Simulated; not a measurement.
This script for a frozen displacement of one atom of ZnS, space group F-43m with the DFT code, driven from Python holds a mistake.

Script `push_zns.py`:
```python
"""Frozen displacement of one atom in ZnS."""

import dft as az
import numpy as np


def main() -> None:
    vectors = np.array([
        [0.0, 2.702, 2.702],
        [2.702, 0.0, 2.702],
        [2.702, 2.702, 0.0],
    ])
    cell = (
        az.Lattice.of(vectors)
        .atom("Zn", [0.25, 0.25, 0.25])
        .atom("S", [0.0, 0.0, 0.0])
    )

    inverse = np.linalg.inv(np.array(cell.lattice.vectors))
    home = np.array(cell.sites[1].position)
    values = np.linspace(-0.05, 0.05, 5)
    energies, pulls = [], []
    for shift in values:
        moved = cell.move(1, to=home + shift * inverse[0])
        calc = (
            moved.calculation()
            .functional("PBEsol")
            .basis(-510)
            .kpoints(8)  # sampling of the Brillouin zone
            .occupations("Fixed")
            .scf(tolerance=1e-10)
            .forces()  # minus the gradient of the free energy
        )
        rep = calc.run().report
        energies.append(rep["free_energy_ev"])
        pulls.append(rep["forces_ev_ang"][1][0])

    # the force is minus the slope of the free energy
    print("shift (A)   dE (eV)   force along x (eV/A)")
    for shift, e, f in zip(values, energies, pulls):
        print(f"{shift:8.3f} {e - energies[2]:10.5f} {f:12.4f}")
    print(f"stiffness from energies {2 * np.polyfit(values, energies, 2)[0]:.3f}, from forces {-np.polyfit(values, pulls, 1)[0]:.3f} eV/A^2")


if __name__ == "__main__":
    main()
```

```console
$ python push_zns.py
Traceback (most recent call last):
  File "push_zns.py", line 46, in <module>
    main()
    ~~~~^^
  File "push_zns.py", line 34, in main
    rep = calc.run().report
          ~~~~~~~~^^
  ...
dft.RefusalError: invalid value for `basis.ecutwfc`: must be finite and > 0; got -510 eV
```
(Library frames cut from the traceback.)

Find the fault and give the corrected script.

The fault: the cutoff is negative. Mended:

```diff
--- before
+++ after
@@ -27,3 +27,3 @@
             .functional("PBEsol")
-            .basis(-510)
+            .basis(510)
             .kpoints(8)  # sampling of the Brillouin zone
```

With that change:

```console
$ python push_zns.py
shift (A)   dE (eV)   force along x (eV/A)
  -0.050    0.00699       0.2795
  -0.025    0.00175       0.1399
   0.000    0.00000       0.0000
   0.025    0.00175      -0.1399
   0.050    0.00699      -0.2795
stiffness from energies 5.593, from forces 5.590 eV/A^2
```

What to keep in mind:
- Of the deposited cell: the entry's cell lengths or inner coordinates differ somewhat from later room-temperature determinations.
- The structure is a deposited one; some such entries were measured under pressure or heat, so a shift against it needn't be the functional's error alone.
- All periodic images of the atom move with it, so the curvature is one diagonal element of the zone-centre force constants and no normal mode; a positive value doesn't exclude soft modes in which several atoms move.
- Finished in 25 s on 1 thread of Arm Neoverse V1, on a shared host, peak memory 0.44 GiB.
